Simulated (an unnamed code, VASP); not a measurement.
Two plane-wave programs on HBr

INCAR

```
ALGO = Normal
EDIFF = 1E-6
ENCUT = 520
GGA = PS
ISIF = 2
ISMEAR = 0
LASPH = True
LCHARG = False
LREAL = False
LWAVE = False
NBANDS = 16
NELM = 100
PREC = Accurate
SIGMA = 0.02
```

The input KPOINTS:

```
k-points
0
Gamma
  6 6 4
```

Contents of POSCAR:

```
HBr
1.0
    3.1193028000     -2.7342800000      0.0000000000
    3.1193028000      2.7342800000      0.0000000000
    0.0000000000      0.0000000000      5.3463244800
H Br
2 2
Direct
    0.9121698476      0.0878301524      0.8083099396
    0.0878301524      0.9121698476      0.3083099396
    0.7629692280      0.2370307720      0.0126900604
    0.2370307720      0.7629692280      0.5126900604
```

Input for the unnamed code:

```yaml
crystal:
  lattice:
    - [3.1193028, -2.73428, 0.0]
    - [3.1193028, 2.73428, 0.0]
    - [0.0, 0.0, 5.34632448]
  atoms:
    - { symbol: H, position: [0.9121698476, 0.0878301524, 0.8083099396] }
    - { symbol: H, position: [0.0878301524, 0.9121698476, 0.3083099396] }
    - { symbol: Br, position: [0.762969228, 0.237030772, 0.0126900604] }
    - { symbol: Br, position: [0.237030772, 0.762969228, 0.5126900604] }
basis:
  ecutwfc: 420
kpoints:
  mp_grid: { grid: [6, 6, 4] }
hamiltonian:
  xc: pbesol
scf:
  occupations: { method: gaussian, width: 0.02 }
output:
  forces: true
  stress: true
  eigenvalues: true
```

Alike in both runs: task single point; functional PBEsol; k mesh 6 × 6 × 4; occupations gaussian, width 0.02 eV; no spin polarisation.

|  | VASP | unnamed code |
| --- | --- | --- |
| version | VASP 6.6.1 | unnamed code |
| potentials or method | VASP PAW PBE potentials, release 64 (H, Br) | scalar-relativistic, plane waves, PAW |
| plane-wave cutoff (eV) | 520 | 420 |
| valence electrons in the cell | 16 | 16 |

VASP gave:

- gap on the k mesh at the Fermi level (eV): 4.86
- least direct gap on the mesh (eV): 4.86
- pressure (GPa): 4.4
- largest component of the traceless stress (GPa): 4.20
- rms of the force components (eV/Å): 1.478

Problem. Estimate the unnamed code's values.

Solution. gap on the k mesh at the Fermi level (eV): 4.86; least direct gap on the mesh (eV): 4.86; pressure (GPa): 4.4; largest component of the traceless stress (GPa): 4.15; rms of the force components (eV/Å): 1.460.

Atom by atom the forces differ by 0.018 eV/Å (rms over components). The functional is the same, so the differences come from potentials, cutoffs and numerics.

Caveats: the PAW data sets were made with another functional, which shifts forces and pressure a little (VASP).

Cost of the runs:

- unnamed code: 5.5 s of wall time on 1 thread (processor not recorded), started by `dft run input.yaml --threads 1 --pin off --max-ram 1331MiB --backend cpu --events-out ev --progress --plain --runs-dir out`.

Each time is that of a single run on a shared host, so it is rough. A run may also have computed things that aren't shown. The unnamed code was a development build.
